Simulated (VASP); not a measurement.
# Ta2C (P-3m1) in VASP: a series of runs

One crystal, Ta2C, is run at these levels: PBE; tasks: single point, relaxation of cell and atoms.

Program: VASP 6.6.1. These are calculated values, not measurements. Logs are shortened: lines on timing, memory, paths and dates and some standing lists are left out, and cuts for length are marked.

### 1 The cell of the first run

The structure is trigonal, space group P-3m1 (No. 164). Conventional cell: a = 3.123 Å, b = 3.123 Å, c = 4.961 Å, α = 90.00°, β = 90.00°, γ = 120.00°. Ta (site symmetry 3m) has 3 C at 2.20 Å as nearest neighbours. C (site symmetry -3m) has 6 Ta at 2.20 Å as nearest neighbours.

### 2 Single point, PBE (cell and atoms relaxed tightly for response)

Contents of INCAR:

```
SYSTEM = Ta2C
PREC = Accurate
ENCUT = 520
EDIFF = 1E-6
ISMEAR = -1
SIGMA = 0.15
LREAL = .False.
LASPH = .True.
NELM = 100
ALGO = Fast
ISIF = 2
LWAVE = .False.
LCHARG = .True.
GGA = PE
LELF = .True.
LVHAR = .True.
NBANDS = 20
```

Contents of KPOINTS:

```
Automatic mesh
0
Gamma
  15 15 8
  0 0 0
```

Contents of POSCAR:

```
Ta2C
1.0
    3.1227800138      0.0000000000      0.0000000000
   -1.5613900069      2.7044068224      0.0000000000
    0.0000000000      0.0000000000      4.9609337860
Ta C
2 1
Direct
    0.3333333333      0.6666666667      0.2526688751
    0.6666666667      0.3333333333      0.7473311249
    0.0000000000      0.0000000000      0.0000000000
```

Potentials or basis: VASP PAW PBE potentials, release 64 (Ta_pv, C).

Launch:

```
$ cat potpaw_PBE.64/Ta_pv/POTCAR potpaw_PBE.64/C/POTCAR > POTCAR
$ mpirun -np 1 vasp_std > vasp.out
```

OUTCAR:

```text
SYSTEM = Ta2C
   PREC = Accurate
   ENCUT = 520
   EDIFF = 1E-6
   ISMEAR = -1
   LREAL = .False.
   LASPH = .True.
   NELM = 100
   ISIF = 2
   GGA = PE

 ion  position               nearest neighbor table
   1  0.333  0.667  0.253-   3 2.20   3 2.20   3 2.20   2 3.05   2 3.05   2 3.05   2 3.09   2 3.09
                             2 3.09
   2  0.667  0.333  0.747-   3 2.20   3 2.20   3 2.20   1 3.05   1 3.05   1 3.05   1 3.09   1 3.09
                             1 3.09
   3  0.000  0.000  0.000-   1 2.20   2 2.20   2 2.20   1 2.20   2 2.20   1 2.20

  LATTYP: Found a hexagonal cell.
 ALAT       =     3.1227800138
 C/A-ratio  =     1.5886273654

  Lattice vectors:

 A1 = (   3.1227800138,   0.0000000000,   0.0000000000)
 A2 = (  -1.5613900069,   2.7044068224,   0.0000000000)
 A3 = (   0.0000000000,   0.0000000000,   4.9609337860)

Analysis of symmetry for initial positions (statically):
=====================================================================
 Subroutine PRICEL returns:
 Original cell was already a primitive cell.

 Routine SETGRP: Setting up the symmetry group for a
 hexagonal supercell.

 Subroutine GETGRP returns: Found 12 space group operations
 (whereof 12 operations were pure point group operations)
 out of a pool of 24 trial point group operations.

The static configuration has the point symmetry D_3d.

Analysis of symmetry for dynamics (positions and initial velocities):
=====================================================================
 Subroutine PRICEL returns:
 Original cell was already a primitive cell.

 Routine SETGRP: Setting up the symmetry group for a
 hexagonal supercell.

 Subroutine GETGRP returns: Found 12 space group operations
 (whereof 12 operations were pure point group operations)
 out of a pool of 24 trial point group operations.

The dynamic configuration has the point symmetry D_3d.

 Subroutine INISYM returns: Found 12 space group operations
 (whereof 12 operations are pure point group operations),
 and found     1 'primitive' translations

----------------------------------------------------------------------------------------

                                     Primitive cell

  volume of cell :      41.8964

  direct lattice vectors                    reciprocal lattice vectors
     3.122780014  0.000000000  0.000000000     0.320227488  0.184883427  0.000000000
    -1.561390007  2.704406822  0.000000000     0.000000000  0.369766853  0.000000000
[... 80 lines left out ...]
   ICHARG =      2    charge: 1-file 2-atom 10-const
   ISPIN  =      1    spin polarized calculation?
   LNONCOLLINEAR =      F non collinear calculations
   LSORBIT =      F    spin-orbit coupling
   LASPH  =      T    aspherical Exc in radial PAW
   ENCUT  =  520.0 eV  38.22 Ry    6.18 a.u.   5.81  5.81  9.22*2*pi/ulx,y,z
   NELM   =    100;   NELMIN=  2; NELMDL= -5     # of ELM steps
   EDIFF  = 0.1E-05   stopping-criterion for ELM
   LREAL  =      F    real-space projection
   EDIFFG = 0.1E-04   stopping-criterion for IOM
   NSW    =      0    number of steps for IOM
   IBRION =     -1    ionic relax: 0-MD 1-quasi-New 2-CG
   NFREE  =      0    steps in history (QN), initial steepest desc. (CG)
   ISIF   =      2    stress and relaxation
   ISYM   =      2    0-nonsym 1-usesym 2-fastsym
   POTIM  = 0.5000    time-step for ionic-motion
   TEBEG  =    0.0;   TEEND  =   0.0 temperature during run
   PSTRESS=    0.0 pullay stress
   NELECT =      26.0000    total number of electrons
   NUPDOWN=      -1.0000    fix difference up-down
   EMIN   =  10.00;   EMAX   =-10.00  energy-range for DOS
   EFERMI =   0.00;   METHOD = LEGACY
   ISMEAR =    -1;   SIGMA  =   0.15  broadening in eV -4-tet -1-fermi 0-gaus
   EFERMI_NEDOS =   21; number of points for ismear=-14 and -15
   IALGO  =     68    algorithm
   IMIX   =      4    mixing-type and parameters
     AMIX     =   0.40;   BMIX     =  1.00
     AMIX_MAG =   1.60;   BMIX_MAG =  1.00
  volume/ion in A,a.u.               =      13.97        94.24
  Fermi-wavevector in a.u.,A,eV,Ry     =   1.396391  2.638796 26.530101  1.949907
  Thomas-Fermi vector in A             =   2.519750
   LORBIT       =      0    0 simple, 1 ext, 2 COOP (PROOUT), +10 PAW based schemes
   GGA     = PE    functional components
   LHFCALC =     F    Hartree Fock is set to
   AEXX    =    0.0000 exact exchange contribution
   IVDW    =     0    specifies the selected vdW correction
   LEPSILON=     F    determine dielectric tensor
   LRPA    =     F    only Hartree local field effects (RPA)
 non-spin polarized calculation
 RMM-DIIS sequential band-by-band and
  energy-cutoff  :      520.00
  volume of cell :       41.90
 maximum number of plane-waves:      1146
   NGX = 11   NGY = 11   NGZ = 19

 number of electron      25.9999998 magnetization

 Free energy of the ion-electron system (eV)
  ---------------------------------------------------
  ext. energy  EPLUGINS =         0.00000000
  ---------------------------------------------------
  free energy    TOTEN  =       -34.70154998 eV

  energy without entropy =      -34.63679175  energy(sigma->0) =      -34.66917086

 E-fermi :   6.4362     XC(G=0): -12.6968

 val. band max:        6.4252396571   @ k =   0.0667   0.0000   0.3750
 cond. band min:       6.4638967114   @ k =   0.0000   0.0000   0.0000
 fundamental gap:      0.0386570543
 Fermi energy:         6.4362146997

 k-point     1 :       0.0000    0.0000    0.0000
  band No.  band energies     occupation
      1     -28.4206      2.00000
      2     -27.7842      2.00000
      3     -27.7842      2.00000
      4     -27.6769      2.00000
      5     -27.6769      2.00000
      6     -27.5908      2.00000
[... 541 lines left out ...]
     19      12.0004      0.00000
     20      13.6357      0.00000

 [... further k-points ...]
[... 5 lines left out ...]
  --------------------------------------------------------------------------------------
  -------------------------------------------------------------------------------------
  Total        0.1004383      0.1004383      0.0905977      0.0000000     -0.0000000      0.0000000
  in kB        3.8409006      3.8409006      3.4645811      0.0000000     -0.0000000      0.0000000
  external PRESSURE =       3.7154608 kB  Pullay stress =       0.0000000 kB

 VOLUME and BASIS-vectors are now :
 -----------------------------------------------------------------------------
  energy-cutoff  :      520.00
  volume of cell :       41.90
      direct lattice vectors                 reciprocal lattice vectors
     3.122780014  0.000000000  0.000000000     0.320227488  0.184883427  0.000000000
    -1.561390007  2.704406822  0.000000000     0.000000000  0.369766853  0.000000000
     0.000000000  0.000000000  4.960933786     0.000000000  0.000000000  0.201574954

 POSITION                                       TOTAL-FORCE (eV/Angst)
 -----------------------------------------------------------------------------------
     -0.00000      1.80294      1.25347         0.000000     -0.000000      0.035888
      1.56139      0.90147      3.70746        -0.000000      0.000000     -0.035888
      0.00000      0.00000      0.00000         0.000000      0.000000      0.000000
 -----------------------------------------------------------------------------------
    total drift:                                0.000000     -0.000000      0.000000

  FREE ENERGIE OF THE ION-ELECTRON SYSTEM (eV)
  ---------------------------------------------------
  free  energy   TOTEN  =       -34.7015499764 eV

  energy  without entropy=      -34.6367917532  energy(sigma->0) =      -34.66917086
```

OSZICAR:

```text
N       E                     dE             d eps       ncg     rms          rms(c)
DAV:   1     0.198401405407E+03    0.19840E+03   -0.14842E+04  7680   0.136E+03
DAV:   2    -0.304350334958E+02   -0.22884E+03   -0.22340E+03  8592   0.378E+02
DAV:   3    -0.387070057071E+02   -0.82720E+01   -0.81623E+01  9940   0.643E+01
DAV:   4    -0.388036299889E+02   -0.96624E-01   -0.96319E-01  9388   0.673E+00
DAV:   5    -0.388045959808E+02   -0.96599E-03   -0.96567E-03  9472   0.622E-01    0.271E+01
RMM:   6    -0.348522542843E+02    0.39523E+01   -0.11016E+01  9547   0.161E+01    0.112E+01
RMM:   7    -0.347255123351E+02    0.12674E+00   -0.13881E+00  9833   0.650E+00    0.557E+00
RMM:   8    -0.346998804267E+02    0.25632E-01   -0.35637E-01  9784   0.340E+00    0.442E-01
RMM:   9    -0.347016316506E+02   -0.17512E-02   -0.81156E-02  9932   0.145E+00    0.487E-01
RMM:  10    -0.347013314294E+02    0.30022E-03   -0.13844E-02 10398   0.595E-01    0.118E-01
RMM:  11    -0.347015081306E+02   -0.17670E-03   -0.25277E-03 10552   0.284E-01    0.731E-02
RMM:  12    -0.347015427240E+02   -0.34593E-04   -0.50574E-04 10640   0.122E-01    0.250E-02
RMM:  13    -0.347015491313E+02   -0.64072E-05   -0.85380E-05 10762   0.579E-02    0.189E-02
RMM:  14    -0.347015494965E+02   -0.36528E-06   -0.22011E-05  9883   0.306E-02    0.446E-03
RMM:  15    -0.347015499764E+02   -0.47986E-06   -0.54374E-06  8267   0.151E-02
   1 F= -.34701550E+02 E0= -.34669171E+02  d E =-.647582E-01
```

stdout:

```text
POSCAR found type information on POSCAR TaC
 POSCAR found :  2 types and       3 ions
 scaLAPACK will be used
 LDA part: xc-table for (Slater+PW92), standard interpolation
 POSCAR, INCAR and KPOINTS ok, starting setup
 FFT: planning ... GRIDC
 FFT: planning ... GRID_SOFT
 FFT: planning ... GRID
 WAVECAR not read
 entering main loop
```

Wall time 58 s (1 thread of Intel Xeon 6975P-C (Granite Rapids), shared host); peak memory 0.27 GiB.

Results:

```yaml
Free_energy: -34.7015 eV
Pressure: 0.4 GPa
Largest_force: 0.036 eV/Å
Band_gap_on_the_k_mesh: none (metal or under the smearing width)
```

Forces on the atoms (eV/Å):
```
Ta   0.000  0.000  0.036
Ta   0.000  0.000 -0.036
C    0.000  0.000  0.000
```

Spin-orbit coupling is left out, which matters for the levels of Ta.

### 3 Relaxation of cell and atoms, PBE (cell and atoms relaxed tightly for response)

Contents of INCAR:

```
SYSTEM = Ta2C
PREC = Accurate
ENCUT = 600
EDIFF = 1E-6
ISMEAR = -1
SIGMA = 0.15
LREAL = .FALSE.
LASPH = .TRUE.
NELM = 100
ALGO = Fast
ISIF = 3
LWAVE = .FALSE.
LCHARG = .FALSE.
GGA = PE
IBRION = 2
NSW = 80
EDIFFG = -0.001
```

Contents of KPOINTS:

```
regular mesh
0
G
  15 15 8
  0 0 0
```

Contents of POSCAR:

```
Ta2C
1.0
    3.1216111411      0.0000000000      0.0000000000
   -1.5608055705      2.7033945489      0.0000000000
    0.0000000000      0.0000000000      4.9616083747
Ta C
2 1
Direct
    0.3333333333      0.6666666667      0.2528875410
    0.6666666667      0.3333333333      0.7471124590
    0.0000000000      0.0000000000      0.0000000000
```

Potentials or basis: VASP PAW PBE potentials, release 64 (Ta_pv, C).

Launch:

```
$ cat potpaw_PBE.64/Ta_pv/POTCAR potpaw_PBE.64/C/POTCAR > POTCAR
$ mpirun -np 1 vasp_std > vasp.out
```

Wall time 4.4 min (1 thread of Intel Xeon 6975P-C (Granite Rapids), shared host); peak memory 0.31 GiB.

Results (log left out):

```yaml
Free_energy: -34.7034 eV
Relaxed_volume: 13.98 Å³/atom
Relaxed_cell: a = 3.124 Å, b = 3.124 Å, c = 4.962 Å, α = 90.00°, β = 90.00°, γ = 120.00°
Space_group_after_relaxing_to_0.05_Å: P-3m1 (No. 164)
Energy_gained_by_relaxing: 0.0 meV/atom
Ionic_steps: 10
Pressure_after_relaxing: 0.0 GPa
Band_gap_on_the_k_mesh: none (metal or under the smearing width)
```

Step by step:
```csv
step,energy change (eV),largest force (eV/Å),pressure (GPa),volume (Å³)
1,0.0000,0.0071,0.44,41.87
2,0.0005,0.0471,-1.11,42.11
3,-0.0001,0.0079,-0.04,41.94
4,-0.0001,0.0074,-0.02,41.93
5,-0.0001,0.0039,0.03,41.93
6,-0.0001,0.0004,0.03,41.93
7,-0.0001,0.0001,-0.03,41.95
8,-0.0001,0.0009,-0.01,41.94
9,-0.0001,0.0005,-0.01,41.94
10,-0.0001,0.0004,0.00,41.94
```

Final structure:
```cif
data_structure
_symmetry_space_group_name_H-M 'P 1'
_symmetry_Int_Tables_number 1
_cell_length_a 3.1240
_cell_length_b 3.1240
_cell_length_c 4.9618
_cell_angle_alpha 90.000
_cell_angle_beta 90.000
_cell_angle_gamma 120.000
_cell_volume 41.94
loop_
_atom_site_label
_atom_site_type_symbol
_atom_site_fract_x
_atom_site_fract_y
_atom_site_fract_z
_atom_site_occupancy
Ta1 Ta 0.33333 0.66667 0.25286 1
Ta2 Ta 0.66667 0.33333 0.74714 1
C1 C 0.00000 0.00000 0.00000 1
```

Levels at points of the mesh, in eV from the Fermi level:
```
           k point  band 11  band 12  band 13  band 14  band 15  band 16
(0.00, 0.00, 0.00)    -3.08     0.03     0.52     0.52     1.11     1.11
(0.00, 0.00, 0.50)    -1.77    -1.55    -0.25    -0.25     2.90     2.90
```

The run has no spin-orbit coupling, so splittings on Ta are missing.
